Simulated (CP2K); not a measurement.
Runs of CP2K 2026.2 on SiRu. It takes space group Pm-3m (No. 221, cubic). The conventional cell has a = 2.916 Å, b = 2.916 Å, c = 2.916 Å, α = 90.00°, β = 90.00°, γ = 90.00°. Ru (site symmetry m-3m) has 8 Si at 2.53 Å as nearest neighbours. Si (site symmetry m-3m) has 8 Ru at 2.53 Å as nearest neighbours. The cell comes from a database or a generator and needn't be the stable form of this composition.

```tsv
task	level	potentials or basis	cell	smearing	NGRIDS	points a segment of the path (NPOINTS)	bands added on the path	gap on the mesh (eV)	pressure (GPa)
band structure	PBE	POTENTIAL_UZH Ru GTH-PBE-q16, Si GTH-PBE-q4; TZVP-MOLOPT-PBE-GTH basis	volume scaled by 1.04	gaussian 0.05 eV	5	8	4	none	-3.1
single point	LDA	GTH_POTENTIALS Ru GTH-PADE-q16, Si GTH-PADE-q4; TZVP-MOLOPT-PBE-GTH basis	as given	gaussian 0.02 eV	4	-	-	none	-5.6
single point	PBE	POTENTIAL_UZH Ru GTH-PBE-q16, Si GTH-PBE-q4; TZVP-MOLOPT-PBE-GTH basis	as given	gaussian 0.02 eV	4	-	-	none	(a)
single point	LDA	GTH_POTENTIALS Ru GTH-PADE-q16, Si GTH-PADE-q4; TZVP-MOLOPT-PBE-GTH basis	as given	gaussian 0.05 eV	4	-	-	none	-5.6
```

Alike in all rows: no spin polarisation; k mesh 9 × 9 × 9.

Fill in the values left out.

(a) 7.4.

Caveats: the basis of atomic orbitals isn't converged, which shifts pressures, moduli and gaps.

A k mesh can miss the band edges, and the runs leave out spin-orbit coupling on Ru.

A gap of «none» marks a metal or a gap under the smearing width.

Wall-clock times with 2 atoms in the input: PBE band structure, 68 s; LDA single point (2 runs), 70 to 77 s each; PBE single point, 81 s. They ran on one thread of AMD EPYC 7R43 (Zen 3). Launch command of the longest: `OMP_NUM_THREADS=1 cp2k.psmp -i siru_scf.inp -o siru_scf.out`. Each time covers all that its run computed. The hosts were shared with other jobs.
